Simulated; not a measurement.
# RbAlO₂: where the heat goes in a short trajectory

Level of theory: DFT PBE, scalar-relativistic, plane waves, PAW. Cutoff 420 eV, shifted (0.5, 0.5, 0.0 steps) 2×2×1 k-points, Fermi–Dirac smearing of 0.16 eV. The mesh is coarse. No spin polarisation.

16 atoms start on the lattice sites below (V = 262.3 Å³, 1.06 times the source cell's; static pressure 1.71 GPa, largest force component 0.00 eV/Å) with velocities drawn for 1800 K; Langevin thermostat aiming at the same temperature, at which the real crystal may have melted, fixed cell, 75 steps of 2 fs.

```
Rb Al O
1.0
     4.03257    4.03257    0.00000
    -4.03257    4.03257    0.00000
     0.00000    0.00000    8.06514
Rb Al O
4 4 8
Direct
  0.00000 0.00000 0.00000
  0.50000 0.50000 0.50000
  0.50000 0.00000 0.25000
  0.00000 0.50000 0.75000
  0.00000 0.00000 0.50000
  0.50000 0.50000 0.00000
  0.50000 0.00000 0.75000
  0.00000 0.50000 0.25000
  0.25000 0.00000 0.62500
  0.75000 0.50000 0.12500
  0.00000 0.75000 0.37500
  0.50000 0.25000 0.87500
  0.75000 0.00000 0.62500
  0.25000 0.50000 0.12500
  0.00000 0.25000 0.37500
  0.50000 0.75000 0.87500
```

| t (fs) | T (K) | kinetic energy (meV/atom) | potential energy over the first frame (meV/atom) | P with the kinetic part (GPa) |
| --- | --- | --- | --- | --- |
| 0.0 | 1688 | 218.1 | 0.0 | 3.13 |
| 10.0 | 1465 | 189.3 | 51.7 | 3.47 |
| 20.0 | 1312 | 169.7 | 84.9 | 2.48 |
| 30.0 | 1692 | 218.7 | 105.5 | 3.58 |
| 40.0 | 1401 | 181.1 | 103.4 | 2.98 |
| 50.0 | 1674 | 216.3 | 124.6 | 3.71 |
| 60.0 | 1606 | 207.6 | 153.4 | 3.81 |
| 70.0 | 1682 | 217.4 | 148.1 | 3.74 |
| 80.0 | 2104 | 271.9 | 136.2 | 3.36 |
| 90.0 | 1585 | 204.9 | 129.4 | 2.38 |
| 100.0 | 1415 | 182.9 | 148.2 | 1.45 |
| 110.0 | 1271 | 164.3 | 175.7 | 2.09 |
| 120.0 | 2097 | 271.0 | 149.3 | 2.75 |
| 130.0 | 2166 | 280.0 | 159.2 | 3.41 |
| 140.0 | 2756 | 356.2 | 171.2 | 4.38 |
| 150.0 | 1932 | 249.8 | 211.4 | 4.44 |

T counts 3N degrees of freedom. Means over every step of the second half, not only the rows shown: T = 1901 K, kinetic energy 245.7 meV/atom, potential energy 156.9 meV/atom, P = 2.93 GPa.

Question: Does the potential energy follow equipartition for harmonic vibrations?

Answer: In a harmonic crystal each vibration holds as much potential as kinetic energy on average; T is counted on all 3N degrees of freedom here, and the thermostat also drives the centre of mass, which has no potential energy, so the share is (N − 1)/N of the kinetic energy, 230.3 meV/atom. The run has 156.9, a ratio of 0.68. The deficit can mean that slow modes haven't yet taken up their share, that the thermostat is still feeding kinetic energy, or that the atoms found a lower arrangement than the start. So short a run gives a rough mean.

Question: Split the rise of pressure into the kinetic part and the rest. Can a thermal Grüneisen parameter be estimated?

Answer: The program counts the kinetic part as N k_B T/V = 1.60 GPa. The pressure lies 1.22 GPa over the static one in all, so the forces add -0.38 GPa. The potential energy lies far under its harmonic share, so slow or unstable modes may dominate and no γ is drawn.

Cost: 1 run of about 4.9 core-minutes (earlier runs that led there not counted), on Intel Xeon Platinum 8375C (Ice Lake) (shared hosts).